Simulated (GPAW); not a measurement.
Input of a GPAW 26.7.0 run:

Contents of run.py:

```python
from ase.dft.bandgap import bandgap
from ase.io import read, write
from gpaw import GPAW, PW

atoms = read('Cu2O.cif')

calc = GPAW(mode=PW(800),
            xc={'name': 'C09-vdW', 'backend': 'libvdwxc'},
            kpts={'size': (5, 5, 5), 'gamma': True},
            occupations={'name': 'fermi-dirac', 'width': 0.05},
            nbands=51,
            convergence={'density': 1e-05, 'energy': 1e-05},
            maxiter=150,
            txt='gpaw.txt')
atoms.calc = calc
energy = atoms.get_potential_energy()
forces = atoms.get_forces()
calc.write('gs.gpw')
write('result.traj', atoms)
print(f'Energy: {energy:.6f} eV')
print('Forces (eV/A):')
print(forces.round(4))
print('Fermi level:', round(calc.get_fermi_level(), 4), 'eV')
print(f'Gap: {bandgap(calc)[0]:.4f} eV, direct: {bandgap(calc, direct=True)[0]:.4f} eV')

path = atoms.cell.bandpath('GXMGRX,MR', npoints=60, eps=1e-4)
bs_calc = calc.fixed_density(kpts=path, symmetry='off', nbands=72,
                             convergence={'bands': 'CBM+6.0', 'eigenstates': 1e-6}, txt='bands.txt')
bs = bs_calc.band_structure()
bs.write('bs.json')
print(f'Gap on the path: {bandgap(bs_calc)[0]:.4f} eV')
```

The input Cu2O.cif:

```cif
data_Cu2O
_cell_length_a 4.26000000
_cell_length_b 4.26000000
_cell_length_c 4.26000000
_cell_angle_alpha 90.00000000
_cell_angle_beta 90.00000000
_cell_angle_gamma 90.00000000
_space_group_name_H-M_alt 'Pn-3m'
_space_group_name_Hall 'P 4n 2 3 -1n'
_space_group_IT_number 224
loop_
_space_group_symop_operation_xyz
'x,y,z'
'-y+1/2,x+1/2,z+1/2'
'-x,-y,z'
'y+1/2,-x+1/2,z+1/2'
'x,-y,-z'
'-y+1/2,-x+1/2,-z+1/2'
'-x,y,-z'
'y+1/2,x+1/2,-z+1/2'
'z,x,y'
'z+1/2,-y+1/2,x+1/2'
'z,-x,-y'
'z+1/2,y+1/2,-x+1/2'
'-z,x,-y'
'-z+1/2,-y+1/2,-x+1/2'
'-z,-x,y'
'-z+1/2,y+1/2,x+1/2'
'y,z,x'
'x+1/2,z+1/2,-y+1/2'
'-y,z,-x'
'-x+1/2,z+1/2,y+1/2'
'-y,-z,x'
'-x+1/2,-z+1/2,-y+1/2'
'y,-z,-x'
'x+1/2,-z+1/2,y+1/2'
'-x+1/2,-y+1/2,-z+1/2'
'y,-x,-z'
'x+1/2,y+1/2,-z+1/2'
'-y,x,-z'
'-x+1/2,y+1/2,z+1/2'
'y,x,z'
'x+1/2,-y+1/2,z+1/2'
'-y,-x,z'
'-z+1/2,-x+1/2,-y+1/2'
'-z,y,-x'
'-z+1/2,x+1/2,y+1/2'
'-z,-y,x'
'z+1/2,-x+1/2,y+1/2'
'z,y,x'
'z+1/2,x+1/2,-y+1/2'
'z,-y,-x'
'-y+1/2,-z+1/2,-x+1/2'
'-x,-z,y'
'y+1/2,-z+1/2,x+1/2'
'x,-z,-y'
'y+1/2,z+1/2,-x+1/2'
'x,z,y'
'-y+1/2,z+1/2,x+1/2'
'-x,z,-y'
loop_
_atom_site_label
_atom_site_type_symbol
_atom_site_symmetry_multiplicity
_atom_site_Wyckoff_symbol
_atom_site_fract_x
_atom_site_fract_y
_atom_site_fract_z
_atom_site_occupancy
Cu1 Cu 4 b 0.7500000000 0.2500000000 0.7500000000 1
O1 O 2 a 0.5000000000 0.5000000000 0.5000000000 1
```

Potentials or basis: GPAW PAW data sets (gpaw-data 1.2.1), pw.

Command:

```bash
$ OMP_NUM_THREADS=1 python run.py
```

Task: Predict the band gap along the path.

Result: 0.57 eV, direct.

Task: Estimate the band gap on the k mesh.

Result: 0.57 eV, direct.

Levels at the corners of the path, in eV from the valence-band top:
```tsv
point	band 25	band 26	band 27	band 28	band 29	band 30	band 31	band 32
Γ	-1.59	0.00	0.00	0.00	0.57	1.25	1.25	7.97
X	-1.20	-1.20	-0.40	-0.40	2.30	2.30	4.24	4.24
M	-1.21	-1.21	-0.66	-0.66	1.95	1.95	3.87	3.87
Γ	-1.59	0.00	0.00	0.00	0.57	1.25	1.25	7.97
R	-1.00	-0.57	-0.57	-0.57	2.47	2.47	2.47	4.91
X	-1.20	-1.20	-0.40	-0.40	2.30	2.30	4.24	4.24
M	-1.21	-1.21	-0.66	-0.66	1.95	1.95	3.87	3.87
R	-1.00	-0.57	-0.57	-0.57	2.47	2.47	2.47	4.91
```

Caveat: the PAW data sets were made with another functional, which shifts forces and pressure a little.

**Measured values to compare with.**

From “Importance of surface oxygen vacancies for ultrafast hot carrier relaxation and transport in Cu2O”, 2021, arxiv:2103.03167, for a bulk crystal of Cu2O: band gap 2.17 eV (direct).

Measured gap of Cu2O: 2.17 eV (direct; quoted in “Importance of surface oxygen vacancies for ultrafast hot carrier relaxation and transport in Cu2O”, 2021, arxiv:2103.03167). This calculation gives 0.57 eV (-1.60 eV). So large a miss can be the level of theory's own, or it may mean another phase, state or a wrong row. The value is that of C09-vdW, without temperature or zero-point motion.

The C09-vdW band structure behind this (6 atoms in its input) needed 3.8 min of wall time on one thread of Arm Neoverse V1. The host was shared, so the time is rough.
